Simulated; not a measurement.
**VPbO3: two electronic states of one cell**

An SCF can end in more than one state. Here VPbO3, a crystal from a database, its volume scaled a little, is run from each state found earlier: which lies lowest, and what else changes?

The COD cell was measured well above room temperature, so it is larger than a cold one.

Method: DFT, r2SCAN, plane waves, PAW.

## 1. The system as given

The structure is tetragonal, space group P4mm (No. 99). The conventional cell has a = 3.817 Å, b = 3.817 Å, c = 4.710 Å, α = 90.00°, β = 90.00°, γ = 90.00°. Around Pb (site symmetry 4mm) lie 4 O at 2.40 Å. Around V (site symmetry 4mm) lie 5 O at 1.68 to 2.00 Å. Around O (site symmetry 4mm) lie 1 V at 1.68 Å. O (site symmetry 2mm) has 2 V at 2.00 Å and 2 Pb at 2.40 Å as nearest neighbours.

Structure file:

```cif
data_structure
_symmetry_space_group_name_H-M 'P 1'
_symmetry_Int_Tables_number 1
_cell_length_a 3.8167
_cell_length_b 3.8167
_cell_length_c 9.4199
_cell_angle_alpha 90.000
_cell_angle_beta 90.000
_cell_angle_gamma 90.000
_cell_volume 137.22
loop_
_atom_site_label
_atom_site_type_symbol
_atom_site_fract_x
_atom_site_fract_y
_atom_site_fract_z
_atom_site_occupancy
Pb1 Pb 0.00000 0.00000 0.00000 1
Pb2 Pb 0.00000 0.00000 0.50000 1
V1 V 0.50000 0.50000 0.28370 1
V2 V 0.50000 0.50000 0.78370 1
O1 O 0.50000 0.50000 0.10510 1
O2 O 0.50000 0.50000 0.60510 1
O3 O 0.50000 0.00000 0.34575 1
O4 O 0.50000 0.00000 0.84575 1
O5 O 0.00000 0.50000 0.34575 1
O6 O 0.00000 0.50000 0.84575 1
```

The states: A, V3 down, V4 down (collinear spin); B, V3 up, V4 down (collinear spin). Each run reads its own saved solution as saved_state.

## 2. Run from state A

File input.yaml:

```yaml
crystal:
  lattice:
    - [3.8167411, 0.0, 0.0]
    - [0.0, 3.8167411, 0.0]
    - [0.0, 0.0, 9.41990322]
  atoms:
    - { symbol: Pb, position: [0.0, 0.0, 0.0] }
    - { symbol: Pb, position: [0.0, 0.0, 0.5] }
    - { symbol: V, position: [0.5, 0.5, 0.2837], spin: -0.09 }
    - { symbol: V, position: [0.5, 0.5, 0.7837], spin: -0.09 }
    - { symbol: O, position: [0.5, 0.5, 0.1051] }
    - { symbol: O, position: [0.5, 0.5, 0.6051] }
    - { symbol: O, position: [0.5, 0.0, 0.34575] }
    - { symbol: O, position: [0.5, 0.0, 0.84575] }
    - { symbol: O, position: [0.0, 0.5, 0.34575] }
    - { symbol: O, position: [0.0, 0.5, 0.84575] }
kpoints:
  mp_grid: { grid: [6, 6, 3], shift: [0, 0, 0] }
  band_path:
    path:
      - [0.0, 0.0, 0.0]
      - [0.0, 0.5, 0.0]
      - [0.5, 0.5, 0.0]
      - [0.0, 0.0, 0.0]
      - [0.0, 0.0, 1.0]
      - [0.0, 0.5, 1.0]
      - [0.5, 0.5, 1.0]
      - [0.0, 0.0, 1.0]
      - [0.0, 0.5, 0.0]
      - [0.0, 0.5, 1.0]
      - [0.5, 0.5, 0.0]
    npoints: 6
magnetization:
  spin_polarized: true
scf:
  occupations: { method: fermi_dirac }
  lower_state_search: "off"
  max_iter: 200
hamiltonian:
  pseudopotentials: { kind: paw }
  xc: r2scan
basis:
  ecutwfc: 500
  fft_grid_basis: typed
output:
  forces: true
  stress: true
  eigenvalues: true
  bader: true
  populations: true
  elf: true
  write_potential: true
  volumetric_format: npy
  dos:
    e_range: [-12, 8]
    de: 0.05
    projected: { site_lists: { O: [O], Pb: [Pb], V: [V] } }
checkpoint:
  read: saved_state
```

The program printed (excerpt; [...] marks lines left out):

```text
Warning: RAYON_NUM_THREADS=2 ignored (pool sized by the plan → 2); use --threads N
[...]
Pseudopotentials: kind: paw
Pseudopotential: Pb, paw, valence charge 14, recommended cutoff 500 eV (meta_gga), Pb.paw
Pseudopotential: V, paw, valence charge 13, recommended cutoff 500 eV (meta_gga), V.paw
Pseudopotential: O, paw, valence charge 6, recommended cutoff 500 eV (meta_gga), O.paw
Functional definition: r2SCAN
[...]
Crystal: 10 atoms, lattice volume = 137.225 Å³
Basis set: ecut = 500 eV, 3443 PW (Γ), exchange–correlation on 120×120×288 points (64 copies of the dense FFT grid, shifted against one another)
Bands: 56, of which v1, the nominal top of the filled ones, is band 45 counted from 1 (44 counted from 0)
Symmetry: 16 space group operations
Space group: P4mm (ITA 99), of the structure as read, at distance tolerance 5.2e-5 Å
Magnetic group: BNS 99.163 (UNI 823), of the structure as read, at distance tolerance 5.2e-5 Å
k-points: 20 of 108 (time reversal used)
[...]
Starting moments: Σ|m| = 0.18 μB on 2 of 10 sites; this step starts from the density that it was given
[...]
SCF iter   1: F=-33092.902493 eV  HF=-33092.596810 eV  |F-HF|=3.06e-1  |Δ(HF+E_count)|=         —  Δρ=5.39e-3 (↑2.54e-3 ↓5.39e-3)  dr2=3.84e-3  dr2_τ=5.99e-3  dr2_m=9.06e-3  M=-2.000 μB ∫|m|=2.557 μB  β_m=1.00  ethr=4.35e-6  ⟨swp⟩=2.4  Hψ=12947  notcnv=0
[...]
  atom   3  V     -0.00000000     0.00000000    -1.12168662
  atom   4  V     -0.00000000     0.00000000    -1.12168662
  atom   5  O     -0.00000000     0.00000000     1.31131914
  atom   6  O     -0.00000000     0.00000000     1.31131914
  atom   7  O      0.00000000    -0.00000000    -0.14680777
  atom   8  O      0.00000000    -0.00000000    -0.14680777
[...]
--- Stress (GPa, compression-positive) ---
       -2.260227       0.000000       0.000000
        0.000000      -2.260227       0.000000
        0.000000      -0.000000      -4.965634
  P = ⅓ Tr σ = -3.1620 GPa (-31.620 kbar)
--- Band table (eV; the first three rows and the last of 40) ---
[...]
--- Löwdin populations: 10 sites ---
  site symbol       q [e]    m [muB]
     0     Pb     13.0360    -0.0326
     1     Pb     13.0360    -0.0326
     2      V     11.5756    -1.0656
     3      V     11.5756    -1.0656
     4      O      6.6024     0.1226
     5      O      6.6024     0.1226
     6      O      6.8068    -0.0088
     7      O      6.8068    -0.0088
     8      O      6.8068    -0.0088
     9      O      6.8068    -0.0088
  spilling = 0.003831 (of n_electrons = 90.000000)
--- Bader charges: 10 sites ---
  site symbol  charge [e]  shift [e]    m [muB]
     0     Pb      1.4104     0.0005    -0.0211
     1     Pb      1.4104     0.0005    -0.0211
     2      V      2.1104     0.0044    -1.0127
     3      V      2.1104     0.0044    -1.0127
     4      O     -1.0417     0.0038     0.0953
     5      O     -1.0417     0.0038     0.0953
     6      O     -1.2396     0.0000    -0.0307
     7      O     -1.2396     0.0000    -0.0307
     8      O     -1.2396     0.0000    -0.0307
     9      O     -1.2396     0.0000    -0.0307
  estimated error of the sums over rays = 4.8e-4 e
```

Run time: 2.5 min. Hardware: 2 threads of an Arm CPU, shared host; peak memory 1.1 GiB.

## 3. What state A looks like

States per cell by energy window, from dos.tsv and pdos.tsv (tetrahedra; eV from the Fermi level):

```csv
from,to,total,up,down,O p,Pb s,Pb p,V d
-9.0,-8.0,3.34,1.83,1.51,1.11,1.91,0.04,0.14
-8.0,-7.0,0.00,0.00,0.00,0.00,0.00,0.00,0.00
-7.0,-6.0,6.62,3.11,3.51,4.75,0.01,0.54,1.05
-6.0,-5.0,9.49,4.87,4.62,6.88,0.11,0.43,1.77
-5.0,-4.0,8.50,4.16,4.34,6.99,0.17,0.23,0.83
-4.0,-3.0,7.39,3.72,3.67,6.18,0.35,0.19,0.49
-3.0,-2.0,3.91,2.08,1.82,2.71,0.66,0.25,0.21
-2.0,-1.0,0.53,0.06,0.47,0.12,0.03,0.02,0.35
-1.0,0.0,1.57,0.00,1.57,0.30,0.01,0.11,1.13
0.0,1.0,2.82,0.00,2.82,0.53,0.01,0.09,2.09
1.0,2.0,6.30,4.30,2.00,1.06,0.01,0.20,4.76
2.0,3.0,6.52,4.06,2.46,1.23,0.02,0.65,4.15
```

On the mesh the valence top lies at -0.12 eV and the conduction bottom at 0.29 eV on this scale.

Gathered by element (positive charge: electrons given up): Löwdin charges also hold the electrons that the projection spills.

```csv
element,atoms,Bader charge (e),Bader volume (Å³),Löwdin charge (e),"Bader moment, size (μB)"
Pb,2,+1.41,20.6,+0.96,0.02
V,2,+2.11,8.0,+1.43,1.01
O,6,-1.24 to -1.04,12.8 to 14.3,-0.81 to -0.60,0.03 to 0.10
```

The Löwdin projection spills 0.4 % of the electrons and depends on the orbitals chosen; where it disagrees with Bader's partition, neither is an observable.

The main site moments: V3 down, V4 down.

## 4. State B: the run

input.yaml, as its differences from that of step 2:

```diff
@@ -8,4 +8,4 @@
     - { symbol: Pb, position: [0.0, 0.0, 0.5] }
-    - { symbol: V, position: [0.5, 0.5, 0.2837], spin: -0.09 }
-    - { symbol: V, position: [0.5, 0.5, 0.7837], spin: -0.09 }
+    - { symbol: V, position: [0.5, 0.5, 0.2837], spin: 2.0 }
+    - { symbol: V, position: [0.5, 0.5, 0.7837], spin: -2.0 }
     - { symbol: O, position: [0.5, 0.5, 0.1051] }
@@ -18,16 +18,2 @@
   mp_grid: { grid: [6, 6, 3], shift: [0, 0, 0] }
-  band_path:
-    path:
-      - [0.0, 0.0, 0.0]
-      - [0.0, 0.5, 0.0]
-      - [0.5, 0.5, 0.0]
-      - [0.0, 0.0, 0.0]
-      - [0.0, 0.0, 1.0]
-      - [0.0, 0.5, 1.0]
-      - [0.5, 0.5, 1.0]
-      - [0.0, 0.0, 1.0]
-      - [0.0, 0.5, 0.0]
-      - [0.0, 0.5, 1.0]
-      - [0.5, 0.5, 0.0]
-    npoints: 6
 magnetization:
```

The program printed (excerpt; [...] marks lines left out):

```text
Warning: RAYON_NUM_THREADS=2 ignored (pool sized by the plan → 2); use --threads N
[...]
Pseudopotentials: kind: paw
Pseudopotential: Pb, paw, valence charge 14, recommended cutoff 500 eV (meta_gga), Pb.paw
Pseudopotential: V, paw, valence charge 13, recommended cutoff 500 eV (meta_gga), V.paw
Pseudopotential: O, paw, valence charge 6, recommended cutoff 500 eV (meta_gga), O.paw
Functional definition: r2SCAN
[...]
Crystal: 10 atoms, lattice volume = 137.225 Å³
Basis set: ecut = 500 eV, 3443 PW (Γ), exchange–correlation on 120×120×288 points (64 copies of the dense FFT grid, shifted against one another)
Bands: 57, of which v1, the nominal top of the filled ones, is band 45 counted from 1 (44 counted from 0)
Symmetry: 8 space group operations
Space group: P4mm (ITA 99), of the structure as read, at distance tolerance 5.2e-5 Å
[...]
--- Löwdin populations: 10 sites ---
  site symbol       q [e]    m [muB]
     0     Pb     13.0360    -0.0323
     1     Pb     13.0360     0.0323
     2      V     11.5747     1.0517
     3      V     11.5747    -1.0517
     4      O      6.6024    -0.1182
     5      O      6.6024     0.1182
     6      O      6.8071     0.0145
     7      O      6.8071    -0.0145
     8      O      6.8071     0.0145
     9      O      6.8071    -0.0145
  spilling = 0.003835 (of n_electrons = 90.000000)
--- Bader charges: 10 sites ---
  site symbol  charge [e]  shift [e]    m [muB]
     0     Pb      1.4098     0.0005    -0.0244
     1     Pb      1.4098     0.0005     0.0244
     2      V      2.1116     0.0044     0.9998
     3      V      2.1116     0.0044    -0.9998
     4      O     -1.0417     0.0038    -0.0956
     5      O     -1.0417     0.0038     0.0956
     6      O     -1.2399     0.0000     0.0350
     7      O     -1.2399     0.0000    -0.0350
     8      O     -1.2399     0.0000     0.0350
     9      O     -1.2399     0.0000    -0.0350
  estimated error of the sums over rays = 4.9e-4 e
```

Wall time 1.9 min (2 threads of an Arm CPU, shared host); peak memory 0.8 GiB.

## 5. State B: levels and charges

States per cell by energy window, from dos.tsv and pdos.tsv (tetrahedra; eV from the Fermi level):

```csv
from,to,total,up,down,O p,Pb s,Pb p,V d
-9.0,-8.0,3.41,1.70,1.70,1.14,1.94,0.04,0.14
-8.0,-7.0,0.00,0.00,0.00,0.00,0.00,0.00,0.00
-7.0,-6.0,6.50,3.25,3.25,4.66,0.01,0.53,1.03
-6.0,-5.0,9.56,4.78,4.78,6.92,0.11,0.44,1.79
-5.0,-4.0,8.51,4.25,4.25,7.02,0.16,0.23,0.83
-4.0,-3.0,7.33,3.66,3.66,6.11,0.35,0.19,0.49
-3.0,-2.0,4.00,2.00,2.00,2.78,0.66,0.26,0.22
-2.0,-1.0,0.54,0.27,0.27,0.13,0.03,0.02,0.35
-1.0,0.0,1.57,0.79,0.79,0.31,0.02,0.11,1.12
0.0,1.0,2.84,1.42,1.42,0.51,0.01,0.10,2.13
1.0,2.0,6.50,3.25,3.25,1.14,0.01,0.21,4.84
2.0,3.0,6.33,3.16,3.16,1.18,0.02,0.64,4.04
3.0,4.0,4.11,2.06,2.06,0.91,0.06,1.13,1.66
```

On the mesh the valence top lies at -0.29 eV and the conduction bottom at 0.41 eV on this scale.

By element, from the tables in the log (a charge is positive for electrons lost): Löwdin charges also hold the electrons that the projection spills.

```csv
element,atoms,Bader charge (e),Bader volume (Å³),Löwdin charge (e),"Bader moment, size (μB)"
Pb,2,+1.41,20.6,+0.96,0.02
V,2,+2.11,8.0,+1.42,1.00
O,6,-1.24 to -1.04,12.8 to 14.3,-0.81 to -0.60,0.03 to 0.10
```

The Löwdin projection spills 0.4 % of the electrons and depends on the orbitals chosen; where it disagrees with Bader's partition, neither is an observable.

The main site moments: V3 up, V4 down.

## 6. Comparison

```csv
state,free energy (meV/atom),largest site moment (μB),size of the net moment (μB/cell),gap (eV),pressure (GPa),largest force (eV/Å),SCF cycles
A,0.0,0.74,2.00,0.41,-3.2,1.31,9
B,0.9,0.73,0.00,0.70,-3.1,1.33,10
```

States A and B are level within 1 meV per atom. Gaps that take in a band path and gaps read on the mesh alone aren't sampled alike.

Keep in mind: a band edge lies within two smearing widths of the Fermi level.
